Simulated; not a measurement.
Structures of YSi$_{2}$Ir$_{2}$: which is lowest?

Plane-wave DFT with scalar-relativistic PAW potentials, cutoff 500 eV, Γ-centred meshes chosen by cell and gap, Gaussian smearing with energies taken to zero width. Every cell was relaxed (cell and atoms) in a run of its own, within the symmetry of its start. Functional: r2SCAN.

Relaxed structures (starts from databases or built by putting these elements on another compound's sites):
A. P4/nmm, 10 atoms in the computed cell, a = 4.111 Å, c = 9.804 Å; sites (symmetry × multiplicity) Y 4mm × 2, Si -4m2 × 2 + 4mm × 2, Ir -4m2 × 2 + 4mm × 2; start: database
B. I4/mmm, 5 atoms in the computed cell, a = 4.062 Å, c = 9.935 Å; sites (symmetry × multiplicity) Y 4/mmm × 2, Si 4mm × 4, Ir -4m2 × 4; start: database

Q: Rank them by energy. Could pressure change the order?

A:
```csv
structure,group,E − E(lowest) (meV/atom),V (Å³/atom),gap on mesh (eV)
B,I4/mmm,0.0,16.39,0.00
A,P4/nmm,29.8,16.57,0.00
```

B is lowest, 30 meV/atom under A. The lowest is also the densest of these, so pressure wouldn't bring one of the others in at first order. Other structures may lie lower than all of these, and vibrations aren't counted.

Spin-orbit coupling is left out, which matters for the bands of heavy elements.

Run times: of two timed runs behind this (r2SCAN cell relaxation; inputs of 5 to 10 atoms), the shorter took 92 s of wall time and the longer 1.8 min, on 2 threads of Arm Neoverse V2 or virtual AMD Turin (Zen 5). Launch command: `dft run input.yaml --threads 2 --pin off --max-ram 5120MiB --backend cpu --events-out ev --progress --plain --runs-dir out`. The hosts were shared, and the program was a development build.
